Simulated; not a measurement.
HCOOH on several surfaces: where does it stick?

Plane-wave DFT, PBE+D3(BJ), scalar-relativistic PAW potentials, cutoff 420 eV, no spin-orbit coupling; no spin polarisation. One HCOOH on the relaxed slab of each surface, relaxed from 2 starts; the lowest end is kept. E_ads counts from the clean slab and the free molecule, negative is bound, no zero-point or thermal terms.

```csv
surface,area per molecule (Å²),slab thickness (Å)
"ZnO (P6_3mc)(100), top plane ZnO",34,6.6
"TiO₂ (I4_1/amd)(101), top plane O",39,5.9
"GaN (P6_3mc)(100), top plane GaN closed with Cl",33,6.5
"ZrN (Fm-3m)(111), top plane Zr",36,6.6
```

Problem. Order the surfaces by binding, and say what becomes of the molecule.

Solution.
```csv
surface,E_ads (eV),ends as,lowest atom over the slab (Å)
"ZrN (Fm-3m)(111), top plane Zr",-2.73,one piece,1.62
"TiO₂ (I4_1/amd)(101), top plane O",-1.17,one piece,1.19
"ZnO (P6_3mc)(100), top plane ZnO",-0.66,one piece,2.01
"GaN (P6_3mc)(100), top plane GaN closed with Cl",-0.32,one piece,1.20
```

Problem. What does that mean for selective growth or etching at 400 K?

Solution. Where it stays in one piece the residence time is τ = 10⁻¹³ s × exp(−E_ads/k_BT): ZrN (Fm-3m)(111), top plane Zr 10^21 s, TiO₂ (I4_1/amd)(101), top plane O 10^2 s, ZnO (P6_3mc)(100), top plane ZnO 10^-5 s, GaN (P6_3mc)(100), top plane GaN closed with Cl 10^-9 s. Times of over a second mean that it doesn't desorb within a process step: it stays, reacts or is displaced. The spread of 2.41 eV between the strongest and the weakest surface is 70 k_BT, which favours ZrN (Fm-3m)(111), top plane Zr. Selectivity in a process also hangs on barriers, coverage, defects and the groups that really cover the surface; few starts were tried, so lower ends can exist.

Slabs are thin, meshes coarse (errors of a tenth or two of an eV), and their faces ideal or simply closed, not reconstructed as in a reactor.

Cost: about 430 core-minutes for the runs cited, on Intel Xeon 6975P-C (Granite Rapids), Arm Neoverse V2, Intel Xeon Platinum 8488C (Sapphire Rapids) (shared hosts).